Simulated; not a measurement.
**Smearing, entropy and the zero-width energy in Nb₂N**

Computed with DFT PBE, scalar-relativistic, plane waves, PAW.

```cif
data_structure
_symmetry_space_group_name_H-M 'P 1'
_symmetry_Int_Tables_number 1
_cell_length_a 5.3347
_cell_length_b 5.3347
_cell_length_c 5.0121
_cell_angle_alpha 90.000
_cell_angle_beta 90.000
_cell_angle_gamma 120.000
_cell_volume 123.53
loop_
_atom_site_label
_atom_site_type_symbol
_atom_site_fract_x
_atom_site_fract_y
_atom_site_fract_z
_atom_site_occupancy
Nb1 Nb 0.00000 0.33417 0.75230 1
Nb2 Nb 0.33417 0.00000 0.75230 1
Nb3 Nb 0.66583 0.66583 0.75230 1
Nb4 Nb 0.00000 0.66583 0.24770 1
Nb5 Nb 0.66583 0.00000 0.24770 1
Nb6 Nb 0.33417 0.33417 0.24770 1
N1 N 0.66667 0.33333 0.50000 1
N2 N 0.33333 0.66667 0.50000 1
N3 N 0.00000 0.00000 0.00000 1
```

```json
{
 "plane-wave cutoff": "420 eV",
 "Γ-centred k-mesh": "12×12×8",
 "spin treatment": "unpolarised"
}
```

The same metal under several smearings of width σ, on one mesh. F is the free energy, TS the smearing's entropy term for the cell of 9 atoms, and E = F + TS. Gaussian occupations are ½ erfc[(ε − μ)/σ], and N counts both spins.

```csv
rule,σ (eV),F − F(narrowest) (meV/atom),TS (meV/cell)
Fermi–Dirac,0.02,-0.216,4.512
Fermi–Dirac,0.05,-1.570,29.811
Fermi–Dirac,0.5,-215.604,4348.253
Gaussian,0.02,0.000,0.715
Gaussian,0.05,-0.204,4.253
Gaussian,0.1,-0.920,17.564
Gaussian,0.2,-3.962,74.691
Gaussian,0.3,-9.247,173.563
```

Problem. For a density of states N (both spins) that is flat over the smeared range, TS = Nσ²/2 (Gaussian) and (π²/3)Nσ² (Fermi–Dirac). What N does each run give?

Solution.
```
       rule  σ (eV) N (states/eV a cell)
Fermi–Dirac    0.02                  3.43
Fermi–Dirac    0.05                  3.62
Fermi–Dirac     0.5                  5.29
   Gaussian    0.02                  3.57
   Gaussian    0.05                  3.40
   Gaussian     0.1                  3.51
   Gaussian     0.2                  3.73
   Gaussian     0.3                  3.86
```

Equal entropy needs σ_Gauss = π√(2/3) σ_FD = 2.57 σ_FD, so a Fermi–Dirac width acts like a Gaussian one 2.57 times as large. At moderate widths N lies between 3.40 and 3.86. The drift shows structure in the density of states within the smeared window (a rise with width points to a dip at the Fermi level, a fall to a peak or a steep flank), or a mesh too coarse for the narrower widths. At the narrowest widths only the few mesh levels within σ of μ count, so N can scatter there.

Problem. To second order F = E0 − TS/2 and E = E0 + TS/2. How well does E0 = (E + F)/2 undo the smearing?

Solution.
```csv
rule,σ (eV),F − E0(narrowest) (meV/atom),(E + F)/2 − E0(narrowest) (meV/atom)
Fermi–Dirac,0.02,-0.26,-0.01
Fermi–Dirac,0.05,-1.61,0.05
Fermi–Dirac,0.5,-215.64,25.93
Gaussian,0.02,-0.04,0.00
Gaussian,0.05,-0.24,-0.01
Gaussian,0.1,-0.96,0.02
Gaussian,0.2,-4.00,0.15
Gaussian,0.3,-9.29,0.36
```

At Gaussian 0.3 eV the free energy is off by -9.29 meV/atom and the mean by 0.36. What remains is of order σ⁴ plus the mesh error of the narrowest run, which is no exact reference. Forces and stress are derivatives of F, not of E0, so they keep the σ² error.

The entropy terms describe a metal with a substantial density of states at the Fermi level. In a subnitride this is expected: nitrogen fills its 2p shell and leaves niobium with a partly occupied 4d band, whose states probably dominate there. From Gaussian 0.05 eV upward, N rises steadily from 3.40 to 3.86, while the 0.02 eV run, at 3.57, breaks the sequence. The rise suggests that the Fermi level lies in a shallow depression between denser d states. The Fermi–Dirac value of 5.29 at 0.5 eV fits this picture, but it averages over a broad part of the d band and is no measure of N at the Fermi level.

The same curvature explains the extrapolation error. With a flat density of states the mean of E and F would be exact; when states become denser away from the Fermi level, the entropy grows faster than σ² and the mean overcorrects, hence the residual of 25.93 meV/atom. A measured electronic specific heat would also contain electron–phonon enhancement, which this bare band N lacks.

Cost: 8 timed runs behind this (PBE single point; inputs of 9 atoms) took 44 to 72 s of wall time each (median 47 s), on 2 threads of Intel Xeon at 2.5 GHz (Skylake/Cascade Lake). Launch command: `dft run input.yaml --threads 2 --pin off --max-ram 5120MiB --backend cpu --events-out ev --progress --plain --runs-dir out`. The hosts were shared, and the program was a development build.
